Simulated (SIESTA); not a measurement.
Runs of SIESTA 5.4.2 on CdO (Monteponite). It takes space group Fm-3m (No. 225, cubic). The conventional cell has a = 4.699 Å, b = 4.699 Å, c = 4.699 Å, α = 90.00°, β = 90.00°, γ = 90.00°. Around Cd (site symmetry m-3m) lie 6 O at 2.35 Å. Around O (site symmetry m-3m) lie 6 Cd at 2.35 Å. 

| task | level | potentials or basis | cell | k mesh | wannier functions | bands left out below | projections | wannier mesh | gap on the mesh (eV) | pressure (GPa) |
| --- | --- | --- | --- | --- | --- | --- | --- | --- | --- | --- |
| band structure | BLYP | PseudoDojo 0.4 standard (PBE files), DZP (energy shift 0.003 Ry; two zetas on semicore shells) | as given | 10 × 10 × 10 | - | - | - | - | none | 12.9 |
| band structure | LDA | PseudoDojo 0.4 standard (LDA files), DZP (energy shift 0.003 Ry; two zetas on semicore shells) | as given | 10 × 10 × 10 | - | - | - | - | none | -5.1 |
| band structure | vdW-DF-cx | PseudoDojo 0.4 standard (PBE files), DZP (energy shift 0.003 Ry; two zetas on semicore shells) | as given | 10 × 10 × 10 | - | - | - | - | none | (a) |
| band structure | AM05 | PseudoDojo 0.4 standard (PBEsol files), DZP (energy shift 0.003 Ry; two zetas on semicore shells) | as given | 10 × 10 × 10 | - | - | - | - | none | 0.7 |
| band structure | PBEsol | PseudoDojo 0.4 standard (PBEsol files), DZP (energy shift 0.003 Ry; two zetas on semicore shells) | as given | 10 × 10 × 10 | - | - | - | - | none | (b) |
| Wannier functions | RPBE | PseudoDojo 0.4 standard (PBE files), SZP (energy shift 0.003 Ry) | cell strained at random at fixed volume | 8 × 8 × 8 | 13 | 0 | ["Cd:s", "Cd:p", "Cd:d", "O:s", "O:p"] | 6 × 6 × 6 | none | 16.3 |

Alike in all rows: no spin polarisation; smearing fermi-dirac 0.05 eV; grid cutoff 800 Ry; energy shift 0.003 Ry.

Estimate the missing entries.

(a) 1.5; (b) 0.1.

Caveats: the basis of atomic orbitals isn't converged, which shifts pressures, moduli and gaps; the potentials were made for another functional, which shifts forces and pressure (some runs); the cell is metallic, so the lowest bands form no isolated group (some runs).

A k mesh can miss the band edges, and the runs leave out spin-orbit coupling on Cd.

A gap of «none» marks a metal or a gap under the smearing width.

Cost: 6 timed runs behind this (inputs of 2 atoms) took 17 to 76 s of wall time each (median 42 s), on one thread of various AMD EPYC, Arm Neoverse and Intel Xeon processors. Among them: PBEsol band structure, 17 s; LDA band structure, 19 s; AM05 band structure, 53 s; BLYP band structure, 70 s; vdW-DF-cx band structure, 76 s. Launch command of the longest: `siesta CdO.fdf > CdO.out 2>&1`. This isn't a like-for-like benchmark. The hosts were shared with other jobs.
